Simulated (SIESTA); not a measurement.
**Ga2Cu in SIESTA: convergence with Tolerance**

The system is Ga2Cu.

```xyz
3
Lattice="2.8300 0.0000 0.0000 0.0000 2.8300 0.0000 0.0000 0.0000 5.8390" Properties=species:S:1:pos:R:3 pbc="T T T"
Ga    1.4222    1.4006    4.1304
Ga    1.4591    1.4277    1.7245
Cu   -0.0434   -0.0302   -0.0226
```

The cell isn't the ideal one: atoms moved at random, drawn with an rms of 0.05 Å.

| Property | Result |
| --- | --- |
| Program | SIESTA 5.4.2 |
| Task | single point |
| Functional | LDA |
| Potentials or basis | PseudoDojo 0.4 standard (LDA files) |
| Basis | DZP (energy shift 0.002 Ry; radii capped at 9.5 bohr) |
| Grid cutoff | 800 Ry |
| Energy shift | 0.002 Ry |
| k mesh | 7 × 7 × 4 |
| Occupations | fermi-dirac, width 0.05 eV |
| Spin | no spin polarisation |

These are the settings of the first run; the series varies Tolerance, with any setting tied to it.

Hardware: 1 thread of Arm Neoverse V1, on a shared host.

```tsv
Tolerance	energy less the tightest run, at zero smearing (meV/atom)	pressure (GPa)	largest force (eV/Å)	SCF cycles	CPU time (s)	peak memory (GiB)
0.1	0.03	-5.67	0.982	7	150	0.52
0.01	0.00	-5.75	0.970	9	180	0.53
0.001	0.00	-5.75	0.971	11	200	0.53
0.0001	0.00	-5.75	0.971	14	240	0.53
1e-05	0.00	-5.75	0.971	15	260	0.53
1e-06	0.00	-5.75	0.971	15	260	0.53
```

Against the tightest run, the energy stays within 1 meV/atom from 0.1 on; the pressure stays within 0.1 GPa from 0.1 on; the largest force stays within 0.005 eV/Å from 0.01 on. The tightest run that finished is the yardstick and may itself not be fully converged.

Caveat, for the tightest run too: semicore shells carry a single zeta, which can move pressures by several GPa and volumes by a few percent; the basis of atomic orbitals isn't converged, which shifts pressures, moduli and gaps.
